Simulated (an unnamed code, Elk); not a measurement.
ZnS: strain and displacement

```
Zn S
1.0
     0.00000    2.70465    2.70465
     2.70465    0.00000    2.70465
     2.70465    2.70465    0.00000
Zn S
1 1
Direct
  0.00000 0.00000 0.00000
  0.75000 0.75000 0.75000
```

Atoms are numbered in the order listed.

The conventional cell has a = 5.409 Å, b = 5.409 Å, c = 5.409 Å, α = 90.00°, β = 90.00°, γ = 90.00°. Around Zn (atom 1) lie 4 S at 2.34 Å. S (atom 2) has 4 Zn at 2.34 Å as nearest neighbours.

The cell is COD entry 9000107, as deposited and not checked against the literature; nothing was relaxed.

Theory: DFT, PBE, all-electron APW+lo, Dirac cores, scalar-relativistic bands (Elk 11.2.3 with local patches).

Sampling and basis: a Γ-centred 9×9×9 k mesh, Fermi–Dirac smearing of 0.0272 eV, R·Kmax = 8 on the mean sphere radius, lmax = 10, no spin polarisation; local orbitals for empty d or f shells were added to the species files; the unnamed code's LAPW agrees with Elk's plain run of this crystal within 0.15 eV in the gap (where the two part, Elk's levels and gaps are left out).

Semilocal functionals give too small gaps.

x, y and z are the Cartesian axes of the cell as listed; fractional coordinates follow a strain, and an engineering shear is twice the off-diagonal strain component.

Vzz stands for the principal value of largest size of the field-gradient tensor, whatever its axis.

(1) With this change (equal xy, yz and zx engineering shear strains of -3 %), what becomes of the field gradients and gap?

(2) With this change (equal xy, yz and zx engineering shear strains of -1 %), what becomes of the field gradients and gap?

With equal xy, yz and zx engineering shear strains of +2 %: Vzz in 10²¹ V/m²: Zn1 0 → 1.17 (η = 0.00), S2 0 → 0.63 (η = 0.00); gap on the k mesh 2.09 → 2.04 eV.

(3) With this change (equal xy, yz and zx engineering shear strains of -2 %), what becomes of the field gradients and gap?

(4) With this change (equal xy, yz and zx engineering shear strains of +3 %), what becomes of the field gradients and gap?

## Answers

(1) Vzz in 10²¹ V/m²: Zn1 0 → -1.79 (η = 0.00), S2 0 → -0.95 (η = 0.00); gap on the k mesh 2.09 → 1.98 eV.

(2) Vzz in 10²¹ V/m²: Zn1 0 → -0.60 (η = 0.00), S2 0 → -0.31 (η = 0.00); gap on the k mesh 2.09 → 2.06 eV.

(3) Vzz in 10²¹ V/m²: Zn1 0 → -1.19 (η = 0.00), S2 0 → -0.63 (η = 0.00); gap on the k mesh 2.09 → 2.02 eV.

(4) Vzz in 10²¹ V/m²: Zn1 0 → 1.75 (η = 0.00), S2 0 → 0.94 (η = 0.00); gap on the k mesh 2.09 → 2.01 eV.

Wall time with 2 atoms in the input: unnamed code, 17 s on one thread (processor not recorded). Time covers all that its run computed. Some hosts were shared with other jobs. The unnamed code was a development build.
